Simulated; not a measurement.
Input of a run:

File input.yaml:

```yaml
crystal:
  lattice:
    - [-1.6624996, 1.6624996, 5.70069652]
    - [1.6624996, -1.6624996, 5.70069652]
    - [1.6624996, 1.6624996, -5.70069652]
  atoms:
    - { symbol: Ta, position: [0.74958442, 0.74958442, 0.0] }
    - { symbol: Ta, position: [0.49958442, 0.99958442, 0.5] }
    - { symbol: P, position: [0.16641757, 0.16641757, 0.0] }
    - { symbol: P, position: [0.91641757, 0.41641757, 0.5] }
hamiltonian:
  xc: pbe
  pseudopotentials: { kind: paw }
kpoints:
  mp_grid: { grid: [11, 11, 11] }
scf:
  occupations: { method: gaussian, width: 0.028 }
output:
  forces: true
  stress: true
  eigenvalues: true
```

Potentials or basis: built-in PAW.

Command:

```sh
$ dft run input.yaml --threads 2 --pin off --max-ram 5632MiB --backend cpu --events-out ev --progress --plain --runs-dir out
```

Q: What does it give for the pressure?

A: 1.7 GPa.

Q: What does it give for the band gap on the k mesh?

A: None (metal or under the smearing width).

Stress tensor (GPa, compression positive):
```
1.94 0.00 0.00
0.00 1.94 0.00
0.00 0.00 1.24
```

Spin-orbit coupling is left out, which matters for the levels of Ta.

Timing: a run of the PBE single point behind this (4 atoms in its input) took 8.6 s of wall time on 2 threads of Arm Neoverse V1, with a peak memory of 0.45 GiB. The host was shared with other jobs. The program was a development build.
